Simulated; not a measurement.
**Density of states of PbClF**

```xyz
6
Lattice="4.1062 0.0000 0.0000 0.0000 4.1062 0.0000 0.0000 0.0000 7.2264" Properties=species:S:1:pos:R:3 pbc="T T T"
Pb    2.0531    0.0000    1.4850
Pb    0.0000    2.0531    5.7414
Cl    2.0531    0.0000    4.6863
Cl    0.0000    2.0531    2.5401
F     0.0000    0.0000    0.0000
F     2.0531    2.0531    0.0000
```

The cell is COD entry 1536802, as deposited and not checked against the literature; nothing was relaxed.

Spin–orbit coupling is left out, though it moves levels of the heavy atoms by tenths of an eV or more.

Theory: DFT, PBE, all-electron LAPW, scalar-relativistic.

Sampling and basis: a Γ-centred 5×5×3 k mesh, Fermi–Dirac smearing of 0.01 eV, basis error target 0.5 meV/atom, no spin polarisation.

States per eV and cell, averaged over 0.6 eV, from -7.0 to 5.4 eV, with energies (bin centres) from the valence-band top; empty bins are left out. The partial columns, the largest 4 alone, are projections on Löwdin-orthogonalised atomic shells (those that the program's projection atoms carry: the occupied ones and, for some elements, an empty d or f shell; other empty shells have no column), summed over atoms of an element. Weights on diffuse s and p shells depend on that basis and aren't pure angular character.

```json
{"E (eV)": "-6.8", "total": "4.08", "F 2p": "0.99", "Cl 3p": "0.29", "Pb 6p": "0.03", "Pb 6s": "2.71"}
{"E (eV)": "-6.2", "total": "2.07", "F 2p": "0.34", "Cl 3p": "0.17", "Pb 6p": "0.02", "Pb 6s": "1.45"}
{"E (eV)": "-5.6", "total": "0.51", "F 2p": "0.04", "Cl 3p": "0.04", "Pb 6p": "0.00", "Pb 6s": "0.40"}
{"E (eV)": "-5.0", "total": "0.01", "F 2p": "0.00", "Cl 3p": "0.00", "Pb 6p": "0.00", "Pb 6s": "0.00"}
{"E (eV)": "-3.8", "total": "6.09", "F 2p": "4.45", "Cl 3p": "0.62", "Pb 6p": "0.90", "Pb 6s": "0.01"}
{"E (eV)": "-3.2", "total": "5.10", "F 2p": "3.61", "Cl 3p": "0.74", "Pb 6p": "0.57", "Pb 6s": "0.11"}
{"E (eV)": "-2.6", "total": "7.97", "F 2p": "5.68", "Cl 3p": "1.30", "Pb 6p": "0.65", "Pb 6s": "0.25"}
{"E (eV)": "-2.0", "total": "2.77", "F 2p": "1.28", "Cl 3p": "1.24", "Pb 6p": "0.14", "Pb 6s": "0.07"}
{"E (eV)": "-1.4", "total": "5.54", "F 2p": "0.82", "Cl 3p": "4.21", "Pb 6p": "0.30", "Pb 6s": "0.14"}
{"E (eV)": "-0.8", "total": "8.01", "F 2p": "0.85", "Cl 3p": "6.44", "Pb 6p": "0.22", "Pb 6s": "0.44"}
{"E (eV)": "-0.2", "total": "4.52", "F 2p": "0.52", "Cl 3p": "3.11", "Pb 6p": "0.06", "Pb 6s": "0.80"}
{"E (eV)": "4.0", "total": "1.04", "F 2p": "0.04", "Cl 3p": "0.04", "Pb 6p": "0.80", "Pb 6s": "0.01"}
{"E (eV)": "4.6", "total": "3.17", "F 2p": "0.13", "Cl 3p": "0.26", "Pb 6p": "2.35", "Pb 6s": "0.04"}
{"E (eV)": "5.2", "total": "2.53", "F 2p": "0.13", "Cl 3p": "0.25", "Pb 6p": "1.86", "Pb 6s": "0.03"}
```

Problem. Which of the resolved shells contributes most in the top eV of the valence band?

Solution. Cl 3p, with 76 % of all states there; F 2p follows with 11 %.

Run time: the run behind this (6 atoms in its input) took 32 s of wall time on 2 threads (processor not recorded). The program was a development build.
